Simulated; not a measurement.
Mo: strain energy, fitted

Mo, Im-3m, a = 3.161 Å. The program: PBE, PAW, 420 eV, Γ-centred 16×16×16 mesh on 2 atoms, Gaussian smearing 0.10 eV; no spin polarisation. Series: uniaxial strain along c, with a, b and atoms relaxed; x is the strain in per cent. y is the free energy over the unstrained cell, V0 = 15.786 Å³/atom.

```tsv
x (%)	y (meV/atom)
-6.0	?
-4.0	32.19
-2.0	7.89
0.0	0.00
2.0	7.32
4.0	27.77
6.0	59.00
```

Question: Fit y = c2 x² + c3 x³ to the other rows, turn c2 into a modulus, and predict the missing energy.

Answer: Least squares on the rows shown. y = 1.8676 x² − 0.037583 x³. In eV per unit strain² c2 is 18.68; this is Young's modulus along the axis (E = ½ Y V0 ε²): 2 × 18.68 × 160.2 / (15.786) = 379 GPa. At x = -6.0 the fit asked for gives 75.35 meV/atom. The run gave 74.09 meV/atom, so the fit is 1.26 meV/atom too high, 1.7 % of the span of the series, against an rms of 0.17 meV/atom on the fitted rows. The row lies outside the fitted range. With a term in x⁴ added, a fit to the same known rows predicts 73.87 meV/atom, so most of the miss is curvature that the known rows already hold.

Cost: 7 runs of about 5.3 core-minutes in all, on Arm Neoverse V2 (shared hosts).